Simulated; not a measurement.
## Ir under changes of volume

One of the cells (14.059 Å³/atom); the others are scaled copies at fixed shape and fractional positions:

```
Ir
1.0
     0.00000    1.91560    1.91560
     1.91560    0.00000    1.91560
     1.91560    1.91560    0.00000
Ir
1
Direct
  0.00000 0.00000 0.00000
```

```yaml
Program: an electronic-structure code
Functional: r2SCAN
Potentials_or_basis: all-electron LAPW, scalar-relativistic
Cutoff: 284 eV (chosen from the basis error)
Basis_error_allowed: 0.001 eV/atom
k_mesh: 12 × 12 × 12
Occupations: fermi-dirac, width 0.05 eV
Spin: no spin polarisation
```

| volume (Å³/atom) | energy over the lowest point (meV/atom) | pressure (GPa) |
| --- | --- | --- |
| 13.215 | 89.89 | 32.3 |
| 13.496 | 42.90 | 21.6 |
| 13.778 | 13.60 | 12.1 |
| 14.059 | 0.00 | 3.7 |
| 14.340 | 0.35 | -3.8 |
| 14.621 | 13.06 | -10.4 |
| 14.902 | ? | ? |

**Question.** What does the run at 14.902 Å³/atom give?

**Answer.** Energy over the lowest point 36.73 meV/atom; pressure -16.3 GPa.

Worked out: A Birch-Murnaghan fit of order 3 (a polynomial in V^(-2/3)) to the other rows has its minimum at 14.19 Å³/atom with B0 = V·E''(V) = 378 GPa and B' = 5.0. It gives 36.71 meV/atom at 14.902 Å³/atom, against the run's 36.73, and -dE/dV = -16.4 GPa, against -16.3.

Energies are extrapolated to zero smearing.

Timing: 7 timed runs behind this (r2SCAN single point) needed 5.4 to 6.4 s of wall time each (median 5.6 s), on one thread of Intel Xeon 6975P-C (Granite Rapids). Launch command: `dft run input.yaml --threads 1 --pin off --max-ram 3072MiB --backend cpu --events-out ev --progress --plain --runs-dir out`. The hosts were shared, so the times are rough. The program was a development build.
